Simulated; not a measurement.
Simulated. Plane-wave DFT: an element X is put into a periodic supercell of the crystal below and the atoms relax. X is one of the candidates, and is told by the neutral defect's formation energy over the elements (uncorrected), its moments where the run had spin, and its relaxed neighbours, eight at most.

```
cell
1.0
     4.0929    0.0000    0.0000
     0.0000    4.0929    0.0000
     0.0000    0.0000    7.1967
Fe La Si
2 2 2
Direct
  0.0000 0.0000 0.0000
  0.5000 0.5000 0.0000
  0.5000 0.0000 0.6911
  0.0000 0.5000 0.3089
  0.5000 0.0000 0.1541
  0.0000 0.5000 0.8459
```

| quantity | value |
| --- | --- |
| host atoms in supercell | 24 |
| functional | PBE |
| wave cutoff | 420 eV |
| k mesh | 3, 3, 3 |
| k shift | 0, 0, 0 mesh steps |
| gaussian smearing | 0.05 eV |
| start displacement | 0.05 angstrom |
| electrons started on | no chosen atoms |
| candidate elements | H, C, S, Cu, Sr, Pb |
| found formation energy | 0.951 eV |
| found largest move from host sites | 0.17 angstrom |

```csv
supercell vector,supercell times a (host cell vectors),supercell times b (host cell vectors),supercell times c (host cell vectors)
A,-2,0,0
B,0,-2,0
C,1,1,1
```

```csv
change element,change kind,change place a (host cell vectors),change place b (host cell vectors),change place c (host cell vectors)
X,on La,-0.5,-1,0.6911
```

| found neighbour element | found neighbour distance (angstrom) |
| --- | --- |
| Fe | 3.149 |
| Fe | 3.149 |
| Fe | 3.149 |
| Fe | 3.15 |
| Si | 3.168 |
| Si | 3.169 |
| Si | 3.169 |
| Si | 3.169 |

Task: Which element is X?

Result: Sr.

Caveats: a metal with Cr, Mn, Fe, Co or Ni was run without spin, and may be magnetic; one random start near the defect, so other minima are possible; the supercell is small.

Wall times: PBE single point (24 atoms), 5.3 s; PBE cell relaxation (2 runs, 6 atoms), 13 to 23 s each; PBE relaxation (24 atoms), 1.7 min. They ran on 8 threads of Arm Neoverse V2. Launch command: `dft run input.yaml --threads 8 --pin off --max-ram 14336MiB --backend cpu --events-out ev --progress --plain --runs-dir out`. Each time covers all that its run computed. The machines were shared, and the program was a development build.
